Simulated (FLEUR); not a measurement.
# CdSe (F-43m) in FLEUR: further runs

The runs below take CdSe through equation of state, with LDA (von Barth-Hedin).

All numbers are computed with FLEUR MaX-R8.1 (later development tree); they aren't measurements. Logs are shortened: lines on timing, memory, paths and dates and some standing lists are left out, and cuts for length are marked.

## 1. The structure

Symmetry: F-43m, No. 216, cubic system. The conventional cell has a = 6.141 Å, b = 6.141 Å, c = 6.141 Å, α = 90.00°, β = 90.00°, γ = 90.00°. Cd (site symmetry -43m) has 4 Se at 2.66 Å as nearest neighbours. Around Se (site symmetry -43m) lie 4 Cd at 2.66 Å.

Measurements of this composition are mostly on another form, of space group No. 186.

## 2. Equation of state, LDA (von Barth-Hedin), 27.21 Å³/atom (volume scaled by 0.94)

File inp.xml:

```xml
<?xml version="1.0" encoding="UTF-8" standalone="no"?>
<fleurInput fleurInputVersion="0.39">
   <comment>
      CdSe                                                                                                
   </comment>
   <calculationSetup>
      <cutoffs Kmax="4.73" Gmax="14.7" GmaxXC="14.7" numbands="0"/>
      <scfLoop itmax="60" minDistance="0.00001" maxIterBroyd="15" imix="Anderson" alpha="0.05" precondParam="0.0" spinf="2.0" sdNocoIR="T"/>
      <coreElectrons ctail="T" frcor="F" kcrel="0" coretail_lmax="0"/>
      <xcFunctional name="bh" relativisticCorrections="F"/>
      <magnetism jspins="1"/>
      <soc l_soc="F" theta="0.0" phi="0.0" spav="F"/>
      <expertModes spex="0" secvar="F"/>
      <geometryOptimization l_f="F" forcealpha="1.0" forcemix="BFGS" epsdisp="0.00001" epsforce="0.00001"/>
      <ldaU l_linMix="F" mixParam="0.05" spinf="1.0"/>
   </calculationSetup>
   <cell>
      <bzIntegration valenceElectrons="36.0" mode="hist" fermiSmearingEnergy="0.00183747">
         <kPointListSelection listName="default-1"/>
         <!-- k-points included here -->
         <xi:include xmlns:xi="http://www.w3.org/2001/XInclude" href="kpts.xml"> </xi:include>
      </bzIntegration>
      <!-- symmetry operations included here -->
      <xi:include xmlns:xi="http://www.w3.org/2001/XInclude" href="sym.xml"> </xi:include>
      <bulkLattice scale="0.9795861087">
         <bravaisMatrix>
            <row-1>    0.0000000000000000     5.8019716936013745     5.8019716936013745</row-1>
            <row-2>    5.8019716936013745     0.0000000000000000     5.8019716936013745</row-2>
            <row-3>    5.8019716936013745     5.8019716936013745     0.0000000000000000</row-3>
         </bravaisMatrix>
      </bulkLattice>
   </cell>
   <atomSpecies>
      <species name="Cadmium (Cd)" element="Cd" atomicNumber="48">
         <mtSphere radius="2.44" gridPoints="833" logIncrement="0.015"/>
         <atomicCutoffs lmax="10" lnonsphr="8"/>
         <electronConfig flipSpins="F">
            <coreConfig>(1s1/2) (2s1/2) (2p1/2) (2p3/2) (3s1/2) (3p1/2) (3p3/2) (3d3/2) (3d5/2)</coreConfig>
            <valenceConfig>(4s1/2) (4p1/2) (4p3/2) (5s1/2) (4d3/2) (4d5/2)</valenceConfig>
         </electronConfig>
         <energyParameters s="5" p="5" d="4" f="4"/>
         <lo type="SCLO" l="0" n="4" eDeriv="0"/>
         <lo type="SCLO" l="1" n="4" eDeriv="0"/>
         <lo type="SCLO" l="1" n="4" eDeriv="1"/>
         <lo type="SCLO" l="2" n="4" eDeriv="2"/>
         <lo type="SCLO" l="3" n="4" eDeriv="2"/>
      </species>
      <species name="Selenium (Se)" element="Se" atomicNumber="34">
         <mtSphere radius="2.07" gridPoints="707" logIncrement="0.018"/>
         <atomicCutoffs lmax="9" lnonsphr="7"/>
         <electronConfig flipSpins="F">
            <coreConfig>(1s1/2) (2s1/2) (2p1/2) (2p3/2) (3s1/2) (3p1/2) (3p3/2)</coreConfig>
            <valenceConfig>(3d3/2) (3d5/2) (4s1/2) (4p1/2) (4p3/2)</valenceConfig>
            <stateOccupation state="(4p1/2)" spinUp="0.666667" spinDown="0.666667"/>
            <stateOccupation state="(4p3/2)" spinUp="1.333333" spinDown="1.333333"/>
         </electronConfig>
         <energyParameters s="4" p="4" d="4" f="4"/>
         <lo type="SCLO" l="2" n="3" eDeriv="0"/>
         <lo type="SCLO" l="0" n="4" eDeriv="2"/>
         <lo type="SCLO" l="1" n="4" eDeriv="2"/>
         <lo type="SCLO" l="3" n="4" eDeriv="2"/>
      </species>
   </atomSpecies>
   <atomGroups>
      <atomGroup species="Cadmium (Cd)">
         <relPos label="                   1">.0000000000 .0000000000 .0000000000</relPos>
         <force calculate="T" relaxXYZ="TTT"/>
      </atomGroup>
      <atomGroup species="Selenium (Se)">
         <relPos label="                   2">1.000/4.000 1.000/4.000 1.000/4.000</relPos>
         <force calculate="T" relaxXYZ="TTT"/>
      </atomGroup>
   </atomGroups>
   <output dos="F" band="F" slice="F">
      <checks vchk="F" cdinf="F"/>
      <bandDOS minEnergy="-.5*Htr" maxEnergy="0.5*Htr" sigma="0.015" storeEVData="T"/>
      <vacuumDOS vacdos="F" integ="F" star="F" nstars="0" locx1="0.0" locy1="0.0" locx2="0.0" locy2="0.0" nstm="0" tworkf="0.0"/>
      <unfoldingBand unfoldBand="F" supercellX="1" supercellY="1" supercellZ="1"/>
      <plotting iplot="0" polar="F">
         <plot TwoD="T" vec1="  1.0  0.0  0.0" vec2="  0.0  1.0  0.0" vec3="  0.0  0.0  1.0" zero="  0.0  0.0  0.0" file="plot"/>
      </plotting>
      <chargeDensitySlicing numkpt="0" minEigenval="0.0" maxEigenval="0.0" nnne="0" pallst="F"/>
      <specialOutput eonly="F"/>
      <moessbauerParams electricFieldGradient="T" isomerShift="T" coreHyperfine="T" valenceHyperfine="T"/>
      <magneticCircularDichroism mcd="F" energyLo="-10.0" energyUp="0.0"/>
   </output>
  <!-- We include the file relax.xml here to enable relaxations (see documentation) -->
  <xi:include xmlns:xi="http://www.w3.org/2001/XInclude" href="relax.xml"> <xi:fallback/> </xi:include>
</fleurInput>
```

Potentials or basis: all-electron, FLAPW.

Run with:

```
$ inpgen -f crystal.txt -profile fastHighL
$ # inp.xml edited to the form shown
$ fleur_MPI
```

Output:

```text
Welcome to FLEUR        (www.flapw.de)
      MaX-Release 8.1          (www.max-centre.eu)

 ========== k-point set info ==========
 Selected k-point list: default-1
 k-point list type: mesh
 8 x 8 x 8
 Number of k points: 29

 ------------Calculation Setup---------------------------
 Number of MPI-tasks      :            1
 Number of PE/node        :            1
 Number of OMP-threads    :            1
 Most efficient MPI parallelization for:
           1          29
 Additional eigenvalue parallelization possible
 Number of basis functions:          740
 Approximate size of matrices (H+S) per k-point:         0.016 GB
 --------------------------------------------------------
 Iteration:     1   Distance:       6.16491744 me/bohr^3
 Iteration:     2   Distance:       5.57785084 me/bohr^3
 Iteration:     3   Distance:       3.28431374 me/bohr^3
 Iteration:     4   Distance:       1.08296805 me/bohr^3
 Iteration:     5   Distance:       0.86557769 me/bohr^3
 Iteration:     6   Distance:       0.14316529 me/bohr^3
 Iteration:     7   Distance:       0.07152868 me/bohr^3
 Iteration:     8   Distance:       0.04871747 me/bohr^3
 Iteration:     9   Distance:       0.00518488 me/bohr^3
 Iteration:    10   Distance:       0.00551742 me/bohr^3
 Iteration:    11   Distance:       0.00094314 me/bohr^3
 Iteration:    12   Distance:       0.00012800 me/bohr^3
 Iteration:    13   Distance:       0.00010339 me/bohr^3
 Iteration:    14   Distance:       0.00000518 me/bohr^3

 ********************************************************************
 Run finished successfully
 Stop message:
   all done
 ********************************************************************
```

out.xml (last iteration):

```text
<iteration numberForCurrentRun="   14" overallNumber="   14">
         <energyParameters units="Htr">
            <atomicEP atomType="1" spin="1" branch="5s" branchLowest="-3.59" branchHighest="1.31" value="-0.0049352410"/>
            <atomicEP atomType="1" spin="1" branch="5p" branchLowest="-2.15" branchHighest="2.00" value="0.1539862495"/>
            <atomicEP atomType="1" spin="1" branch="4d" branchLowest="-14.17" branchHighest="-0.03" value="-0.1379343730"/>
            <atomicEP atomType="1" spin="1" branch="4f" branchLowest="-9.99" branchHighest="2.11" value="0.4687333198"/>
            <loAtomicEP atomType="1" spin="1" branch="4s" branchLowest="-26.61" branchHighest="-3.59" value="-3.5911087680"/>
            <loAtomicEP atomType="1" spin="1" branch="4p" branchLowest="-21.76" branchHighest="-2.15" value="-2.1697729110"/>
            <loAtomicEP atomType="1" spin="1" branch="4p" branchLowest="-21.76" branchHighest="-2.15" value="-2.1697729110"/>
            <loAtomicEP atomType="1" spin="1" branch="4d" branchLowest="-14.17" branchHighest="-0.03" value="-0.1463050475"/>
            <loAtomicEP atomType="1" spin="1" branch="4f" branchLowest="-9.99" branchHighest="2.11" value="0.4687360188"/>
            <atomicEP atomType="2" spin="1" branch="4s" branchLowest="-7.43" branchHighest="0.61" value="-0.3683015844"/>
            <atomicEP atomType="2" spin="1" branch="4p" branchLowest="-5.23" branchHighest="1.38" value="-0.0706505108"/>
            <atomicEP atomType="2" spin="1" branch="4d" branchLowest="-1.57" branchHighest="2.71" value="0.1605436756"/>
            <atomicEP atomType="2" spin="1" branch="4f" branchLowest="-9.99" branchHighest="3.63" value="0.3230418145"/>
            <loAtomicEP atomType="2" spin="1" branch="3d" branchLowest="-9.99" branchHighest="-1.57" value="-1.5831931161"/>
            <loAtomicEP atomType="2" spin="1" branch="4s" branchLowest="-7.43" branchHighest="0.61" value="-0.3683015844"/>
            <loAtomicEP atomType="2" spin="1" branch="4p" branchLowest="-5.23" branchHighest="1.38" value="-0.0728521077"/>
            <loAtomicEP atomType="2" spin="1" branch="4f" branchLowest="-9.99" branchHighest="3.63" value="0.3230445831"/>
         </energyParameters>
         <eigenvalues>
            <eigenvaluesAt spin="1" ikpt="1" k_x="0.00000000" k_y="0.00000000" k_z="0.00000000">
                      -3.5911008168       -2.1635212050       -2.1635212050       -2.1635212050       -1.5850989527
                      -1.5850989527       -1.5850989527       -1.5849490223       -1.5849490223       -0.3356310195
                      -0.1586932688       -0.1586932688       -0.1586932688       -0.1433803073       -0.1433803073
                       0.1373401376        0.1373401376        0.1373401376        0.1523022842        0.3510703095
                       0.3510703095        0.3510703095        0.4918373330        0.5500812392        0.5500812392
                       0.5760984387        0.5760984387        0.5760984387
            </eigenvaluesAt>
            <eigenvaluesAt spin="1" ikpt="2" k_x="0.00000000" k_y="0.00000000" k_z="0.12500000">
                      -3.5911007576       -2.1635231598       -2.1635215234       -2.1635215234       -1.5851030469
                      -1.5850998009       -1.5850998009       -1.5849484700       -1.5849484700       -0.3334662736
                      -0.1579938501       -0.1579938501       -0.1569280953       -0.1434250488       -0.1434250488
                       0.0890716896        0.1323230812        0.1323230812        0.1917336310        0.3429175778
                       0.3589056431        0.3589056431        0.5172046416        0.5172046416        0.5182891822
                       0.5597886364        0.6298438346        0.6298438346
            </eigenvaluesAt>
            <eigenvaluesAt spin="1" ikpt="3" k_x="0.00000000" k_y="0.00000000" k_z="0.25000000">
                      -3.5911006140       -2.1635278194       -2.1635223467       -2.1635223467       -1.5851014131
                      -1.5851012914       -1.5851012914       -1.5849463849       -1.5849463849       -0.3281647606
                      -0.1564669713       -0.1564669713       -0.1506974189       -0.1433124315       -0.1433124315
[... 30 lines left out ...]
            <state n="3" l="1" j="0.5" energy="-22.6382671728" weight="1.0000000000"/>
            <state n="3" l="1" j="1.5" energy="-21.3770072245" weight="2.0000000000"/>
            <state n="3" l="2" j="1.5" energy="-14.3220055551" weight="2.0000000000"/>
            <state n="3" l="2" j="2.5" energy="-14.0654170095" weight="3.0000000000"/>
         </coreStates>
         <coreStates atomType="     2" atomicNumber=" 34" spin="1" kinEnergy="   2275.2160258078" eigValSum="  -1389.0676048400" lostElectrons=" 0.000515">
            <state n="1" l="0" j="0.5" energy="-458.2307960265" weight="1.0000000000"/>
            <state n="2" l="0" j="0.5" energy="-58.5661624274" weight="1.0000000000"/>
            <state n="2" l="1" j="0.5" energy="-52.5531840439" weight="1.0000000000"/>
            <state n="2" l="1" j="1.5" energy="-51.0216576469" weight="2.0000000000"/>
            <state n="3" l="0" j="0.5" energy="-7.4354721270" weight="1.0000000000"/>
            <state n="3" l="1" j="0.5" energy="-5.3790670395" weight="1.0000000000"/>
            <state n="3" l="1" j="1.5" energy="-5.1629027309" weight="2.0000000000"/>
         </coreStates>
         <allElectronCharges>
            <spinDependentCharge spin="1" total="82.0000000" interstitial="4.1440326" mtSpheres="77.8559674"/>
            <totalCharge value="81.9999999967"/>
         </allElectronCharges>
         <moessbauerParams unitsHFF="kG" unitsIS="e/bohr^3" unitsEFG="Htr/bohr^2">
            <coreIsomerShift atomType="1" isTotal="160874.43853">
               <shell n="1" l="0" isomerShift="141071.60739"/>
               <shell n="2" l="0" isomerShift="16272.05351"/>
               <shell n="2" l="1" isomerShift="357.21031"/>
               <shell n="3" l="0" isomerShift="3100.35963"/>
               <shell n="3" l="1" isomerShift="73.20768"/>
               <shell n="3" l="2" isomerShift="0.00001"/>
            </coreIsomerShift>
            <coreIsomerShift atomType="2" isTotal="39785.85387">
               <shell n="1" l="0" isomerShift="35524.34117"/>
               <shell n="2" l="0" isomerShift="3641.39804"/>
               <shell n="2" l="1" isomerShift="36.72246"/>
               <shell n="3" l="0" isomerShift="577.50855"/>
               <shell n="3" l="1" isomerShift="5.88365"/>
            </coreIsomerShift>
            <isomerShift atomType="1" nucleusRadius="0.0001140" averageDensity="161507.36931"/>
            <isomerShift atomType="2" nucleusRadius="0.0001013" averageDensity="39841.87324"/>
            <electricFieldGradient atomType="1" VXX="0.00000" VYY="0.00000" VZZ="0.00000" asymParam="0.00000">
            </electricFieldGradient>
            <electricFieldGradient atomType="2" VXX="0.00000" VYY="0.00000" VZZ="0.00000" asymParam="0.00000">
            </electricFieldGradient>
         </moessbauerParams>
         <totalEnergy                                    value="    -8019.5049544365" units="Htr">
            <sumOfEigenvalues                            value="    -4763.6269455358">
               <coreElectrons value="-4725.8361632069"/>
               <valenceElectrons value="-37.7907823289"/>
            </sumOfEigenvalues>
            <densityCoulombPotentialIntegral value="-12796.0288250377"/>
            <densityEffectivePotentialIntegral value="-13108.2313176132"/>
            <chargeDenXCDenIntegral value="-235.9036754012"/>
            <FockExchangeEnergyValence value="0.0000000000"/>
            <FockExchangeEnergyCore value="0.0000000000"/>
            <atomTypeDependentContributions atomType="1">
               <electronNucleiInteractionDifferentMTs value="6772.0717610741"/>
               <MadelungTerm value="-19.8973917777"/>
            </atomTypeDependentContributions>
            <atomTypeDependentContributions atomType="2">
               <electronNucleiInteractionDifferentMTs value="2916.9052185460"/>
               <MadelungTerm value="-21.3168671961"/>
            </atomTypeDependentContributions>
            <tkbTimesEntropy value="0.0000027450"/>
            <freeEnergy value="-8019.5049571815"/>
            <extrapolationTo0K value="-8019.5049558090"/>
         </totalEnergy>
         <densityConvergence units="me/bohr^3">
            <chargeDensity spin="1" distance="0.0000051769"/>
         </densityConvergence>
      </iteration>
```

Run time: 2.6 min. Hardware: 1 thread of Arm Neoverse V1, shared host; peak memory 0.08 GiB.

What came out:

```yaml
Free_energy: -218221.8469 eV
Band_gap_on_the_k_mesh: 0.41 eV, direct
Valence_electrons_inside_the_program's_atomic_spheres: Cd 18.35; Se 13.51 (radii Cd 2.44, Se 2.07 bohr)
```

## 3. Equation of state, LDA (von Barth-Hedin), 27.78 Å³/atom (volume scaled by 0.96)

Edit inp.xml of step 2 so:

```diff
@@ -24,3 +24,3 @@
       <xi:include xmlns:xi="http://www.w3.org/2001/XInclude" href="sym.xml"> </xi:include>
-      <bulkLattice scale="0.9795861087">
+      <bulkLattice scale="0.9864848297">
          <bravaisMatrix>
```

Potentials or basis: all-electron, FLAPW.

Run with:

```
$ inpgen -f crystal.txt -profile fastHighL
$ # inp.xml edited to the form shown
$ fleur_MPI
```

Run time: 2.8 min. Hardware: 1 thread of Arm Neoverse V1, shared host; peak memory 0.08 GiB.

The run converged. Its results:

| Property | Result |
| --- | --- |
| Free energy | -218221.8382 eV |
| Band gap on the k mesh | 0.37 eV, direct |
| Valence electrons inside the program's atomic spheres | Cd 18.33; Se 13.50 (radii Cd 2.44, Se 2.07 bohr) |

## 4. Equation of state, LDA (von Barth-Hedin), 28.94 Å³/atom

Edit inp.xml of step 3 so:

```diff
@@ -24,3 +24,3 @@
       <xi:include xmlns:xi="http://www.w3.org/2001/XInclude" href="sym.xml"> </xi:include>
-      <bulkLattice scale="0.9864848297">
+      <bulkLattice scale="1.0000000000">
          <bravaisMatrix>
```

Run with:

```
$ inpgen -f crystal.txt -profile fastHighL
$ # inp.xml edited to the form shown
$ fleur_MPI
```

It took 3.1 min on 1 thread of Arm Neoverse V1, shared host; peak memory 0.09 GiB.

The run converged. Its results:

| Quantity | Value |
| --- | --- |
| Free energy | -218221.7987 eV |
| Band gap on the k mesh | 0.28 eV, direct |
| Valence electrons inside the program's atomic spheres | Cd 18.30; Se 13.48 (radii Cd 2.44, Se 2.07 bohr) |

## 5. Equation of state, LDA (von Barth-Hedin), 30.10 Å³/atom (volume scaled by 1.04)

Edit inp.xml of step 4 so:

```diff
@@ -24,3 +24,3 @@
       <xi:include xmlns:xi="http://www.w3.org/2001/XInclude" href="sym.xml"> </xi:include>
-      <bulkLattice scale="1.0000000000">
+      <bulkLattice scale="1.0131594038">
          <bravaisMatrix>
```

Run with:

```
$ inpgen -f crystal.txt -profile fastHighL
$ # inp.xml edited to the form shown
$ fleur_MPI
```

Run time: 3.3 min. Hardware: 1 thread of Arm Neoverse V1, shared host; peak memory 0.09 GiB.

Results (log left out):

* Free energy: -218221.7350 eV
* Band gap on the k mesh: 0.21 eV, direct
* Valence electrons inside the program's atomic spheres: Cd 18.27; Se 13.46 (radii Cd 2.44, Se 2.07 bohr)

## 6. Equation of state, LDA (von Barth-Hedin), 30.68 Å³/atom (volume scaled by 1.06)

Edit inp.xml of step 5 so:

```diff
@@ -24,3 +24,3 @@
       <xi:include xmlns:xi="http://www.w3.org/2001/XInclude" href="sym.xml"> </xi:include>
-      <bulkLattice scale="1.0131594038">
+      <bulkLattice scale="1.0196128224">
          <bravaisMatrix>
```

Potentials or basis: all-electron, FLAPW.

Run with:

```
$ inpgen -f crystal.txt -profile fastHighL
$ # inp.xml edited to the form shown
$ fleur_MPI
```

Run time: 3.5 min. Hardware: 1 thread of Arm Neoverse V1, shared host; peak memory 0.09 GiB.

Results (log left out):

| Property | Result |
| --- | --- |
| Free energy | -218221.6959 eV |
| Band gap on the k mesh | 0.17 eV, direct |
| Valence electrons inside the program's atomic spheres | Cd 18.26; Se 13.45 (radii Cd 2.44, Se 2.07 bohr) |

## 7. Equation of state, LDA (von Barth-Hedin)

This step only gathers the single runs of the series.

Results:

| Quantity | Value |
| --- | --- |
| Equilibrium volume | 26.91 Å³/atom (rough: see the caveat) |
| Bulk modulus | 59 GPa (rough) |

Energy against volume, from the lowest point:
| volume (Å³/atom) | energy (meV/atom) |
| --- | --- |
| 27.206 | 0.00 |
| 27.784 | 4.35 |
| 28.942 | 24.10 |
| 30.100 | 55.94 |
| 30.679 | 75.50 |

Caveat: the minimum lies near or beyond the end of the volumes run.
